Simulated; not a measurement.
**Field gradients of Hg₃S₂F₂ from run to run**

Cell of run 1: a COD entry, atoms as given.

```cif
data_Hg3S2F2
_symmetry_space_group_name_H-M 'I2_13'
_symmetry_Int_Tables_number 199
_cell_length_a 8.1400
_cell_length_b 8.1400
_cell_length_c 8.1400
_cell_angle_alpha 90.000
_cell_angle_beta 90.000
_cell_angle_gamma 90.000
loop_
_atom_site_label
_atom_site_type_symbol
_atom_site_symmetry_multiplicity
_atom_site_Wyckoff_symbol
_atom_site_fract_x
_atom_site_fract_y
_atom_site_fract_z
Hg Hg 12 b 0.3280 0.0000 0.2500
S S 8 a 0.2880 0.2880 0.2880
F F 8 a 0.0400 0.0400 0.0400
```

One atom of each set is listed; the run and its k-mesh use a cell of 14 atoms with edges of 7.05, 7.05, 7.05 Å.

Relaxed positions (PBE, cell held):

Hg (0.3287, 0.0000, 0.2500)
S (0.2911, 0.2911, 0.2911)
F (0.0348, 0.0348, 0.0348)

All runs are DFT with the program (plane waves and PAW, scalar-relativistic unless spin–orbit coupling is named, Γ-centred meshes, Fermi–Dirac smearing where given) in this cell.

Run 1: PBE, atoms as given; 420 eV, 4×4×4 k-points, smearing 0.02 eV.
Run 2: PBE, atoms relaxed; 420 eV, 4×4×4 k-points, smearing 0.02 eV.
Run 3: r2SCAN, at the relaxed atoms; 500 eV, 4×4×4 k-points, smearing 0.02 eV.
Run 4: PBE, gradients read without the response of the cores, at the relaxed atoms; 420 eV, 4×4×4 k-points, smearing 0.02 eV.

```csv
run,Hg V_zz (η),S V_zz (η),F V_zz (η)
1,-47.7 (0.35),-3.94 (0.00),-1.39 (0.00)
2,-44.8 (0.39),-2.54 (0.00),-1.90 (0.00)
3,-52.4 (0.34),-2.66 (0.00),-1.78 (0.00)
4,?,?,?
```

V_zz in 10²¹ V/m².

Q: Estimate the row of run 4.

A: Hg: -46.3 (0.34); S: -2.54 (0.00); F: -1.94 (0.00). It lies nearest to run 2, from whose tensors on these sites it differs by 1.61 at most (largest principal value of the difference, on Hg). Taken one at a time, the functional (r2SCAN with its higher cutoff) moves the tensors on these sites by up to 7.61 (largest principal value of the change, on Hg), the positions of the atoms (as given or relaxed) by 3.11 (Hg), the response of the cores by 1.61 (Hg).

Leaving out spin–orbit coupling shifts gradients on Hg by a few per cent, and by more where contributions nearly cancel. In run 1 the atoms aren't at the calculated equilibrium (largest force 0.55 eV/Å).

Run times: 4 timed runs behind this (inputs of 14 atoms) took 27 to 60 s of wall time each, on one thread of Arm Neoverse V1. Launch command: `dft run input.yaml --threads 1 --pin off --max-ram 2560MiB --backend cpu --events-out ev --progress --plain --runs-dir out`. The hosts were shared, so the times are rough. The program was a development build.
